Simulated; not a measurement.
## IrPt: equation of state with PBE0

IrPt:

```
Pt Ir
1.0
     1.39242    0.80392    4.49970
    -1.39242    0.80392    4.49970
     0.00000   -1.60783    4.49970
Pt Ir
1 1
Cartesian
  0.0000 0.0000 6.7495
  0.0000 0.0000 0.0000
```

The cell comes from a database or a generator and needn't be the stable form of this composition.

```json
{
  "Program": "unnamed code",
  "Task": "equation of state",
  "Functional": "PBE0",
  "Potentials or basis": "built-in PAW",
  "Cutoff": "420 eV",
  "Density cutoff": "1680 eV",
  "k mesh": "6 × 6 × 6",
  "Occupations": "fermi-dirac, width 0.05 eV",
  "Spin": "no spin polarisation"
}
```

| Property | Result |
| --- | --- |
| Equilibrium volume | 14.52 Å³/atom |
| Bulk modulus at fixed shape and positions | 339 GPa |
| Pressure derivative of the bulk modulus | 5.3 |

Energy against volume, from the lowest point:
| volume (Å³/atom) | energy (meV/atom) |
| --- | --- |
| 14.204 | 7.42 |
| 14.506 | 0.00 |
| 14.809 | 5.97 |
| 15.111 | 23.66 |
| 15.413 | 51.65 |
| 15.715 | 88.66 |
| 16.017 | 133.55 |

All runs of the series together: 4.1 min on 2 threads of AMD EPYC 7R13 Processor (Zen 3), on a shared host.

Caveat: the k mesh is coarse (spacing up to 0.44 Å⁻¹), so the values aren't converged, least of all with exact exchange; the cell was scaled at fixed shape and fractional positions, which overstates the stiffness of a crystal with free parameters, most of all of layers and chains; the PAW data sets were made with another functional, which shifts forces and pressure a little. Spin-orbit coupling is left out, which matters for the levels of Ir, Pt.
